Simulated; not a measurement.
# NiTe: starts and ends of a spin-polarised SCF, part 2 of 2

Aim: see which self-consistent states NiTe reaches from different starts at one fixed geometry, and which of them is lowest. NiTe is taken in its deposited structure (space group P6_3/mmc), 4 atoms in the cell. Source: COD entry 1538627, which need not be the ambient phase.

DFT LDA, PAW, plane waves, scalar-relativistic.

### Step 6. Parallel moments scaled by 0.2, plain SCF

input.yaml reads:

```yaml
crystal:
  lattice:
    - [3.97999952, 0.0, 0.0]
    - [-1.98999976, 3.44678069, 0.0]
    - [0.0, 0.0, 5.38]
  atoms:
    - { symbol: Ni, position: [0.0, 0.0, 0.0], spin: 0.4 }
    - { symbol: Ni, position: [0.0, 0.0, 0.5], spin: 0.4 }
    - { symbol: Te, position: [0.33333333, 0.66666667, 0.25] }
    - { symbol: Te, position: [0.66666667, 0.33333333, 0.75] }
magnetization:
  spin_polarized: true
hamiltonian:
  xc: lda
  pseudopotentials: { kind: paw }
basis:
  ecutwfc: 420
kpoints:
  mp_grid: { grid: [6, 6, 4] }
scf:
  occupations: { method: gaussian, width: 0.05 }
  lower_state_search: "off"
output:
  forces: true
  stress: true
```

What it wrote, cut to the lines that bear on the results:

```text
[... 9 lines as in an earlier run ...]
Bands: 42, of which v1, the nominal top of the filled ones, is band 34 counted from 1 (33 counted from 0)
[... 12 lines as in an earlier run ...]
Starting moments: Σ|m| = 0.8 μB on 2 of 4 sites
[... 2 lines as in an earlier run ...]
SCF iter   1: F=—  HF=-25205.399095 eV  |F-HF|=—  |Δ(HF+E_count)|=         —  Δρ=1.15e-1 (↑6.94e-2 ↓1.15e-1)  dr2=2.40e1  dr2_m=3.71e-1  M=0.216 μB ∫|m|=0.218 μB  β_m=0.30  ethr=3.10e-3  ⟨swp⟩=6.4  Hψ=6512  notcnv=0  defer=13
[...]
[... 1 line as in an earlier run ...]
[...]
spin-set hold released at iteration 6 (site moments contracting): the magnetisation degrees of freedom join the quasi-Newton model from the next iteration; the mixer history was flushed
[...]
SCF iter  18: F=-25201.914917 eV  HF=-25201.914917 eV  |F-HF|=5.46e-11  |Δ(HF+E_count)|=  1.56e-10  Δρ=2.77e-7 (↑2.77e-7 ↓1.10e-7)  dr2=7.01e-11  dr2_m=1.21e-11  M=0.000 μB ∫|m|=0.000 μB  ethr=2.21e-12  ⟨swp⟩=1.2  Hψ=3869  notcnv=0
WARN: the starting moments were not kept: the SCF closed with an absolute magnetisation of 1.7e-5 μB, where they sum to 0.8 μB in size (2 sites). That is at most 0.1 of that sum. Measured as dr2_m measures the in/out step, that magnetisation stands 2.0e-10 eV from none, at or under the [...]
SCF converged after 18 iterations
Magnetization: 0.0000 μB (34.0000 up, 34.0000 down)
Absolute magnetization: 0.0000 μB (∫|ρ↑−ρ↓|, with the PAW one-centre terms)
Spin contamination: 0.0000 ħ² per cell (⟨S²⟩ above its minimum at these occupations)
Per-site moments (μB) at R_I (Å): [(6.258825213976529e-6, 1.098300678588604), (6.2588252139803635e-6, 1.098300678588604), (1.4599800572827809e-6, 1.098300678588604), (1.459980057309284e-6, 1.098300678588604)]
Free energy (F): -25201.914917 eV
[...]
E sigma→0 (E₀):  -25201.911522 eV
Entropy (-TS):   -0.006789 eV (-1.697 meV/atom)
Fermi energy:    14.229041 eV
[... 27 lines left out: energy terms, forces, stress ...]
```

Run time: 4.9 s. Hardware: 2 threads of an Arm CPU, shared host; peak memory 0.39 GiB.

Nothing new: the 18 iterations lead to the state found in step 2 (non-magnetic).

### Step 7. Moments ++ scaled by 1.4, plain SCF

input.yaml, as its differences from that of step 6:

```diff
@@ -6,4 +6,4 @@
   atoms:
-    - { symbol: Ni, position: [0.0, 0.0, 0.0], spin: 0.4 }
-    - { symbol: Ni, position: [0.0, 0.0, 0.5], spin: 0.4 }
+    - { symbol: Ni, position: [0.0, 0.0, 0.0], spin: 2.8 }
+    - { symbol: Ni, position: [0.0, 0.0, 0.5], spin: 2.8 }
     - { symbol: Te, position: [0.33333333, 0.66666667, 0.25] }
```

What it wrote, cut to the lines that bear on the results:

```text
[... 9 lines as in an earlier run ...]
Bands: 45, of which v1, the nominal top of the filled ones, is band 34 counted from 1 (33 counted from 0)
[... 12 lines as in an earlier run ...]
Starting moments: Σ|m| = 5.6 μB on 2 of 4 sites
[... 2 lines as in an earlier run ...]
SCF iter   1: F=—  HF=-25202.527189 eV  |F-HF|=—  |Δ(HF+E_count)|=         —  Δρ=2.55e-1 (↑9.34e-2 ↓2.55e-1)  dr2=2.00e1  dr2_m=2.02e1  M=0.825 μB ∫|m|=0.973 μB  β_m=0.30  ethr=3.10e-3  ⟨swp⟩=7.8  Hψ=7780  notcnv=0  defer=9
[...]
[... 1 line as in an earlier run ...]
[...]
spin-set hold released at iteration 6 (site moments contracting): the magnetisation degrees of freedom join the quasi-Newton model from the next iteration; the mixer history was flushed
[...]
SCF iter  17: F=-25201.914917 eV  HF=-25201.914917 eV  |F-HF|=5.68e-9  |Δ(HF+E_count)|=   1.35e-9  Δρ=1.68e-6 (↑1.52e-6 ↓1.68e-6)  dr2=5.89e-9  dr2_m=1.43e-11  M=0.000 μB ∫|m|=0.000 μB  ethr=2.08e-11  ⟨swp⟩=2.0  Hψ=5163  notcnv=0
WARN: the starting moments were not kept: the SCF closed with an absolute magnetisation of 2.8e-6 μB, where they sum to 5.6 μB in size (2 sites). That is at most 0.1 of that sum. Measured as dr2_m measures the in/out step, that magnetisation stands 6.4e-13 eV from none, at or under the [...]
SCF converged after 17 iterations
Magnetization: 0.0000 μB (34.0000 up, 34.0000 down)
Absolute magnetization: 0.0000 μB (∫|ρ↑−ρ↓|, with the PAW one-centre terms)
Spin contamination: 0.0000 ħ² per cell (⟨S²⟩ above its minimum at these occupations)
Per-site moments (μB) at R_I (Å): [(-1.5498960886191166e-7, 1.098300678588604), (-1.5498960874520005e-7, 1.098300678588604), (6.443824491060559e-7, 1.098300678588604), (6.443824492331386e-7, 1.098300678588604)]
Free energy (F): -25201.914917 eV
[...]
E sigma→0 (E₀):  -25201.911522 eV
Entropy (-TS):   -0.006789 eV (-1.697 meV/atom)
Fermi energy:    14.229064 eV
[... 27 lines left out: energy terms, forces, stress ...]
```

Run time: 5.3 s. Hardware: 2 threads of an Arm CPU, shared host; peak memory 0.4 GiB.

The run ends in the same state as step 2 (non-magnetic); it took 17 iterations.

### Step 8. A moment on one site alone, plain SCF

input.yaml, as its differences from that of step 7:

```diff
@@ -6,4 +6,4 @@
   atoms:
-    - { symbol: Ni, position: [0.0, 0.0, 0.0], spin: 2.8 }
-    - { symbol: Ni, position: [0.0, 0.0, 0.5], spin: 2.8 }
+    - { symbol: Ni, position: [0.0, 0.0, 0.0], spin: 2.0 }
+    - { symbol: Ni, position: [0.0, 0.0, 0.5] }
     - { symbol: Te, position: [0.33333333, 0.66666667, 0.25] }
```

What it wrote, cut to the lines that bear on the results:

```text
[... 12 lines as in an earlier run ...]
Magnetic group: BNS 164.85 (UNI 1315), of the structure as read, at distance tolerance 4.2e-5 Å
[... 9 lines as in an earlier run ...]
Starting moments: Σ|m| = 2 μB on 1 of 4 sites
[... 2 lines as in an earlier run ...]
SCF iter   1: F=—  HF=-25204.702447 eV  |F-HF|=—  |Δ(HF+E_count)|=         —  Δρ=1.61e-1 (↑7.41e-2 ↓1.61e-1)  dr2=2.26e1  dr2_m=5.26e0  M=0.430 μB ∫|m|=0.470 μB  β_m=0.30  ethr=3.10e-3  ⟨swp⟩=6.5  Hψ=7484  notcnv=0  defer=13
[...]
[... 1 line as in an earlier run ...]
[...]
spin-set hold released at iteration 6 (the charge has settled, or the pull on large starting moments outlasts its swing): the magnetisation degrees of freedom join the quasi-Newton model from the next iteration; the mixer history was flushed
[...]
SCF iter  21: F=-25201.914917 eV  HF=-25201.914917 eV  |F-HF|=1.26e-9  |Δ(HF+E_count)|=   2.68e-9  Δρ=7.61e-7 (↑7.25e-7 ↓7.61e-7)  dr2=1.75e-9  dr2_m=1.26e-11  M=-0.000 μB ∫|m|=0.000 μB  ethr=5.40e-11  ⟨swp⟩=2.0  Hψ=4871  notcnv=0
WARN: the starting moments were not kept: the SCF closed with an absolute magnetisation of 1.7e-5 μB, where they sum to 2 μB in size (1 site). That is at most 0.1 of that sum. Measured as dr2_m measures the in/out step, that magnetisation stands 1.7e-10 eV from none, at or under the [...]
SCF converged after 21 iterations
Magnetization: -0.0000 μB (34.0000 up, 34.0000 down)
Absolute magnetization: 0.0000 μB (∫|ρ↑−ρ↓|, with the PAW one-centre terms)
Spin contamination: 0.0000 ħ² per cell (⟨S²⟩ above its minimum at these occupations)
Per-site moments (μB) at R_I (Å): [(-6.525853925235585e-6, 1.098300678588604), (-5.291845784684101e-6, 1.098300678588604), (-1.4246180262888455e-6, 1.098300678588604), (-1.424618025838841e-6, 1.098300678588604)]
Free energy (F): -25201.914917 eV
[...]
E sigma→0 (E₀):  -25201.911522 eV
Entropy (-TS):   -0.006789 eV (-1.697 meV/atom)
Fermi energy:    14.229051 eV
[... 27 lines left out: energy terms, forces, stress ...]
```

Run time: 6.3 s. Hardware: 2 threads of an Arm CPU, shared host; peak memory 0.42 GiB.

Nothing new: the 21 iterations lead to the state found in step 2 (non-magnetic).

### Step 9. Parallel moments, spin not held back in the first iterations, no switch to direct minimisation

input.yaml, as its differences from that of step 8:

```diff
@@ -7,3 +7,3 @@
     - { symbol: Ni, position: [0.0, 0.0, 0.0], spin: 2.0 }
-    - { symbol: Ni, position: [0.0, 0.0, 0.5] }
+    - { symbol: Ni, position: [0.0, 0.0, 0.5], spin: 2.0 }
     - { symbol: Te, position: [0.33333333, 0.66666667, 0.25] }
@@ -22,2 +22,4 @@
   lower_state_search: "off"
+  algorithm: density_mixing
+  mixing: { spin_hold: "off" }
 output:
```

What it wrote, cut to the lines that bear on the results:

```text
[... 22 lines as in an earlier run ...]
Starting moments: Σ|m| = 4 μB on 2 of 4 sites
[... 2 lines as in an earlier run ...]
SCF iter   1: F=—  HF=-25203.977020 eV  |F-HF|=—  |Δ(HF+E_count)|=         —  Δρ=2.08e-1 (↑4.21e-2 ↓2.08e-1)  dr2=2.17e1  dr2_m=1.01e1  M=0.706 μB ∫|m|=0.756 μB  β_m=0.30  ethr=3.10e-3  ⟨swp⟩=7.4  Hψ=7396  notcnv=0  defer=11
[...]
[... 1 line as in an earlier run ...]
[...]
SCF iter  15: F=-25201.914917 eV  HF=-25201.914917 eV  |F-HF|=5.64e-10  |Δ(HF+E_count)|=  2.98e-10  Δρ=7.24e-7 (↑7.24e-7 ↓3.51e-7)  dr2=6.34e-10  dr2_m=3.46e-11  M=0.000 μB ∫|m|=0.000 μB  ethr=5.97e-12  ⟨swp⟩=1.5  Hψ=3950  notcnv=0
WARN: the starting moments were not kept: the SCF closed with an absolute magnetisation of 2.8e-5 μB, where they sum to 4 μB in size (2 sites). That is at most 0.1 of that sum. Measured as dr2_m measures the in/out step, that magnetisation stands 5.3e-10 eV from none, at or under the [...]
SCF converged after 15 iterations
Magnetization: 0.0000 μB (34.0000 up, 34.0000 down)
Absolute magnetization: 0.0000 μB (∫|ρ↑−ρ↓|, with the PAW one-centre terms)
Spin contamination: 0.0000 ħ² per cell (⟨S²⟩ above its minimum at these occupations)
Per-site moments (μB) at R_I (Å): [(1.021278204654685e-5, 1.098300678588604), (1.02127820465401e-5, 1.098300678588604), (2.151643387662381e-6, 1.098300678588604), (2.151643387581169e-6, 1.098300678588604)]
Free energy (F): -25201.914917 eV
[...]
E sigma→0 (E₀):  -25201.911522 eV
Entropy (-TS):   -0.006789 eV (-1.697 meV/atom)
Fermi energy:    14.229046 eV
[... 27 lines left out: energy terms, forces, stress ...]
```

Wall time 4.4 s (2 threads of an Arm CPU, shared host); peak memory 0.4 GiB.

This is the state of step 2 again (non-magnetic), after 15 iterations.

### Step 10. Comparing the starts

| step | iterations | state | moments of Ni1 Ni2 (μB) | total (μB) | gap (eV) | pressure (GPa) | above lowest (meV/atom) |
| --- | --- | --- | --- | --- | --- | --- | --- |
| 2 | 14 | 1 | 0.00 0.00 | 0.00 | none | -7.4 | 0.0 |
| 3 | 19 | 1 | 0.00 0.00 | 0.00 | none | -7.4 | 0.0 |
| 4 | 8 | 1 | 0.00 0.00 | 0.00 | none | -7.4 | 0.0 |
| 5 | 15 | 1 | 0.00 0.00 | 0.00 | none | -7.4 | 0.0 |
| 6 | 18 | 1 | 0.00 0.00 | 0.00 | none | -7.4 | 0.0 |
| 7 | 17 | 1 | 0.00 0.00 | 0.00 | none | -7.4 | 0.0 |
| 8 | 21 | 1 | 0.00 0.00 | 0.00 | none | -7.4 | 0.0 |
| 9 | 15 | 1 | 0.00 0.00 | 0.00 | none | -7.4 | 0.0 |

States are numbered from the lowest. Starts by step: 2 parallel moments, plain SCF; 3 opposed moments +-, plain SCF; 4 no spin polarisation; 5 spin on, no moments given (the program may seed its own), plain SCF; 6 parallel moments scaled by 0.2, plain SCF; 7 moments ++ scaled by 1.4, plain SCF; 8 a moment on one site alone, plain SCF; 9 parallel moments, spin not held back in the first iterations, no switch to direct minimisation.

The 8 runs of this session took 37 s in all, from 1.6 s to 6.3 s each.

Decimal logarithm of the largest residual (eV) by iteration, counted through all cycles of a run (7 of the 8 runs):

| iteration | step 2 | step 3 | step 4 | step 5 | step 6 | step 7 | step 8 |
| --- | --- | --- | --- | --- | --- | --- | --- |
| 1 | 1.3 | 1.3 | -1.0 | 1.6 | 1.4 | 1.3 | 1.4 |
| 2 | 0.8 | 0.8 | -1.3 | 0.3 | 0.1 | 0.9 | 0.5 |
| 3 | 0.7 | 0.7 | -1.6 | 0.3 | 0.3 | 0.7 | 0.6 |
| 4 | 0.6 | 0.0 | -1.8 | 0.8 | 0.2 | 0.5 | 0.4 |
| 5 | -0.1 | -0.1 | -3.1 | 0.3 | -1.1 | 0.2 | 0.4 |
| 6 | -1.8 | 0.7 | -6.0 | 0.1 | -1.3 | 0.0 | 0.3 |
| 8 | -4.3 | -2.5 | -8.6 | -0.8 | -2.1 | 0.0 | 0.6 |
| 10 | -5.4 | -4.0 | - | -3.9 | -2.7 | -2.7 | -1.8 |
| 12 | -7.5 | -5.9 | - | -4.7 | -4.1 | -4.2 | -1.9 |
| 14 | -9.7 | -6.5 | - | -6.7 | -6.0 | -6.0 | -3.5 |
| 16 | - | -7.7 | - | - | -8.8 | -7.8 | -4.7 |
| 17 | - | -8.3 | - | - | -8.8 | -8.2 | -4.6 |
| 19 | - | -9.1 | - | - | - | - | -6.8 |
| 21 | - | - | - | - | - | - | -8.8 |

### Step 11. Summary of results

What follows sums up all 2 parts.

| quantity | value |
| --- | --- |
| distinct states | 1 from 8 converged runs |
| lowest state from plain starts | non-magnetic |
| total moment | 0.00 μB per cell |
| gap on the k-mesh | none |
| pressure | -7.4 GPa |
| largest force | 0.000 eV/Å |

In words: The 8 converged runs end in 1 distinct state. Spin polarisation gains nothing here: every starting moment dies out. The search isn't exhaustive: larger magnetic cells and non-collinear orders weren't tried.
